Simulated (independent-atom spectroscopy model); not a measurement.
Simulated ion backscattering from a thin film (Rutherford cross sections with L'Ecuyer screening, mean atomic weights, no energy loss or resonances); ideal resolution, and atoms about as light as the ion give no peak. Conditions: 2 MeV ⁴He ions, scattering angle 120°.

Task: Which composition gives this spectrum?

```tsv
energy (keV)	relative intensity
1812	86.1
1827	100.0
```

In this model the signal per atom, relative to the largest, is 0.861 for the peak at 1812, 1.00 for the peak at 1827.

A. Cs₃Sb
B. CsSb
C. Cs₂Sb
D. CsSb₂

Result: B. Assignments: 1812 Sb, 1827 Cs. Intensity over signal per atom gives Sb 86.1/0.861 ≈ 100, Cs 100.0/1.00 ≈ 100, in the ratio 1 : 1.
